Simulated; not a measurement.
Varying the input for HfPd

All trials start from this input:

```yaml
crystal:
  lattice:
    - [1.64046482, -5.149033025, 0.0]
    - [1.64046482, 5.149033025, 0.0]
    - [0.0, 0.0, 4.3485]
  atoms:
    - { symbol: Hf, position: [0.85748831, 0.14251169, 0.75] }
    - { symbol: Hf, position: [0.14251169, 0.85748831, 0.25] }
    - { symbol: Pd, position: [0.5891536, 0.4108464, 0.75] }
    - { symbol: Pd, position: [0.4108464, 0.5891536, 0.25] }
basis:
  ecutwfc: 420
kpoints:
  mp_grid: { grid: [6, 6, 4] }
hamiltonian:
  xc: pbe
scf:
  occupations: { method: gaussian, width: 0.1 }
output:
  forces: true
  stress: true
  eigenvalues: true
```

Command:

```bash
dft run input.yaml --threads 1 --pin off --max-ram 1331MiB --backend cpu --events-out ev --progress --plain --runs-dir out
```

The run converges in 7 SCF iterations on 39 irreducible k-points: pressure 3.88 GPa, largest force 0.040 eV/Å, no gap.

The inputs are trials, many of them unsound on purpose. Their numbers show the effect of the settings and aren't properties of the material. Each trial's input is given as a difference from the reference's; energies are extrapolated to zero smearing where there is one, and pressure is positive in compression. Charged cells sit in a uniform background, and their pressures hang on that convention.

Trial 1:

```diff
-basis:
-  ecutwfc: 420
+basis: {}
 scf:
+  n_extra_bands: 8
```

What does the program give?

The run converges in 7 SCF iterations on 39 irreducible k-points: the reference's energy to 0.01 meV per atom, pressure 3.88 GPa, largest force 0.040 eV/Å, no gap.

Trial 2:

```diff
 kpoints:
-  mp_grid: { grid: [6, 6, 4] }
+  mp_grid: { kspacing: 0.52 }
```

What does the program give?

The run converges in 8 SCF iterations on 14 irreducible k-points: energy 18.8 meV per atom below the reference, pressure 3.77 GPa, largest force 0.011 eV/Å, no gap.

Trial 3:

```diff
 basis:
-  ecutwfc: 420
+  ecutwfc: 190
+  xc_grid: 4
```

What happens?

The run converges in 8 SCF iterations on 39 irreducible k-points: energy 12.51 eV per atom above the reference, pressure 6.11 GPa (unreliable at so low a cutoff), largest force 0.714 eV/Å (unreliable too), no gap. It warns that the cutoff lies under the recommended one, 420 eV for these potentials.

Trial 4:

```diff
 basis:
-  ecutwfc: 420
+  ecutwfc: "24 Ry"
 hamiltonian:
-  xc: pbe
+  xc: lda
```

How does this run end?

The run converges in 8 SCF iterations on 39 irreducible k-points: pressure -7.01 GPa, largest force 0.132 eV/Å, no gap. It warns that the cutoff lies under the recommended one, 420 eV for these potentials.

Trial 5:

```diff
+total_charge: 1
 basis:
-  ecutwfc: 420
+  ecutwfc: 500
 kpoints:
-  mp_grid: { grid: [6, 6, 4] }
+  mp_grid: { grid: [2, 2, 1] }
 hamiltonian:
-  xc: pbe
+  xc: r2scan
```

How does this run end?

The run converges in 9 SCF iterations on 3 irreducible k-points: pressure 0.98 GPa (with the neutralising background of the charged cell), largest force 0.870 eV/Å, no gap.

Trial 6:

```diff
 basis:
+  ecutrho_ratio: 10
 kpoints:
-  mp_grid: { grid: [6, 6, 4] }
+  mp_grid: { grid: [2, 2, 1], shift: [0.25, 0.25, 0.25] }
 output:
+  dos: {}
```

What happens?

The run converges in 8 SCF iterations on 3 irreducible k-points: energy 71.1 meV per atom below the reference, pressure 4.19 GPa, largest force 0.382 eV/Å. It warns that the mesh lowers the symmetry.

Wall-clock times with 4 atoms in the input: PBE single point (5 runs), 4.9 to 15 s each; r2SCAN single point, 8.8 s; LDA single point, 9.8 s. They ran on one thread (processor not recorded). The times give a sense of scale, and aren't a controlled comparison. The program was a development build.
